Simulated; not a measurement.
**Question.** Write an input for a single-point calculation of RbTh2Se6 with PBE (scalar-relativistic), a cutoff of 420 eV (density cutoff 4 times that), a Γ-centred 6×6×6 mesh and Gaussian smearing of 0.05 eV, without spin polarisation. Forces, stress and eigenvalues are wanted. The structure:
```
Rb Se Th
1.0
    -2.1764095697    2.8692179381   11.7013080879
     2.1764095697   -2.8692179381   11.7013080879
     2.1764095697    2.8692179381  -11.7013080879
Rb Se Th
1 6 2
Direct
  0.0000000000 0.0000000000 0.0000000000
  0.1486067700 0.3926962800 0.7559104900
  0.2288267600 0.2288267600 0.0000000000
  0.3632142100 0.6073037200 0.7559104900
  0.6367857900 0.3926962800 0.2440895100
  0.8513932300 0.6073037200 0.2440895100
  0.7711732400 0.7711732400 0.0000000000
  0.3206960300 0.8206960300 0.5000000000
  0.6793039700 0.1793039700 0.5000000000
```

**Answer.** 
```yaml
crystal:
  lattice:
    - [-2.1764095697, 2.8692179381, 11.7013080879]
    - [2.1764095697, -2.8692179381, 11.7013080879]
    - [2.1764095697, 2.8692179381, -11.7013080879]
  atoms:
    - { symbol: Rb, position: [0.0, 0.0, 0.0] }
    - { symbol: Se, position: [0.14860677, 0.39269628, 0.75591049] }
    - { symbol: Se, position: [0.22882676, 0.22882676, 0.0] }
    - { symbol: Se, position: [0.36321421, 0.60730372, 0.75591049] }
    - { symbol: Se, position: [0.63678579, 0.39269628, 0.24408951] }
    - { symbol: Se, position: [0.85139323, 0.60730372, 0.24408951] }
    - { symbol: Se, position: [0.77117324, 0.77117324, 0.0] }
    - { symbol: Th, position: [0.32069603, 0.82069603, 0.5] }
    - { symbol: Th, position: [0.67930397, 0.17930397, 0.5] }
basis:
  ecutwfc: 420
  ecutrho_ratio: 4
kpoints:
  mp_grid: { grid: [6, 6, 6] }
hamiltonian:
  xc: pbe
scf:
  occupations: { method: gaussian, width: 0.05 }
output:
  forces: true
  stress: true
  eigenvalues: true
```

Launched as:
```sh
dft run input.yaml --threads 4 --pin off --max-ram 6144MiB --backend cpu --events-out ev --progress --plain --runs-dir out
```

Run as written, it has 129 valence electrons, 5709 plane waves at Γ, 8 symmetry operations and 46 irreducible k-points; it took 8 SCF iterations in all. It ran for 24 s on 4 threads of Intel(R) Xeon(R) Platinum 8259CL CPU @ 2.50GHz (Skylake/Cascade Lake), on a shared host, peak memory 1.3 GiB.

The chain of runs began from a structure of the Materials Project database, expanded in volume; all values here are this work's own. Such entries can be computed or ordered models and not known phases.
